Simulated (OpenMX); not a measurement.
GeSe:

```xyz
8
Lattice="10.7900 0.0000 0.0000 0.0000 3.8200 0.0000 0.0000 0.0000 4.3800" Properties=species:S:1:pos:R:3 pbc="T T T"
Se    1.5969    0.9550    2.2031
Se    6.9919    0.9550    4.3669
Se    3.7981    2.8650    0.0131
Se    9.1931    2.8650    2.1769
Ge    9.4844    0.9550    0.4643
Ge    4.0894    0.9550    1.7257
Ge    6.7006    2.8650    2.6543
Ge    1.3056    2.8650    3.9157
```

```yaml
Program: OpenMX 3.8.5
Task: single point
Functional: PBE
Potentials_or_basis: OpenMX 2013 PBE set, Se7.0-s3p2d2, Ge7.0-s3p2d2, grid cutoff 300 Ry
k_mesh: 3 × 7 × 7
Occupations: fermi-dirac, width 0.05 eV
Spin: no spin polarisation
```

On this cell: pressure 4.2 GPa; largest force 0.431 eV/Å; band gap on the k mesh 0.66 eV, indirect (least direct gap 0.70 eV).

The same run follows on a disturbed copy (atoms moved at random, drawn with an rms of 0.05 Å):

```
CELL_PARAMETERS angstrom
10.79000 0.00000 0.00000
0.00000 3.82000 0.00000
0.00000 0.00000 4.38000
ATOMIC_POSITIONS crystal
Se 0.14429 0.25738 0.50945
Se 0.64440 0.24965 0.99825
Se 0.34970 0.74077 0.00189
Se 0.84708 0.74619 0.48771
Ge 0.87801 0.25006 0.11325
Ge 0.37794 0.25097 0.39055
Ge 0.61839 0.76046 0.61234
Ge 0.12025 0.75127 0.89092
```

Problem. What changes?

Solution. The energy moves by +7.9 meV/atom; pressure 4.7 GPa; largest force 0.781 eV/Å; band gap on the k mesh 0.68 eV, indirect (least direct gap 0.72 eV).

Forces in eV/Å, atoms in the order of the input:
```
Se  -0.184 -0.187 -0.496
Se  -0.182  0.139  0.252
Se   0.427  0.231 -0.213
Se   0.448  0.099  0.631
Ge   0.304 -0.069 -0.569
Ge   0.264 -0.142  0.267
Ge  -0.541 -0.169 -0.326
Ge  -0.538  0.097  0.453
```

Caveats: an odd mesh through Γ misses points on the zone boundary, where band edges often lie; the basis of atomic orbitals isn't converged, which shifts pressures, moduli and gaps.

Time and hardware: of two timed runs behind this (PBE single point; inputs of 8 atoms), the shorter needed 3.9 min of wall time and the longer 4.3 min, on one thread of Arm Neoverse V2. Launch command: `openmx GeSe.dat -nt 1 > GeSe.std`. The hosts were shared with other jobs.
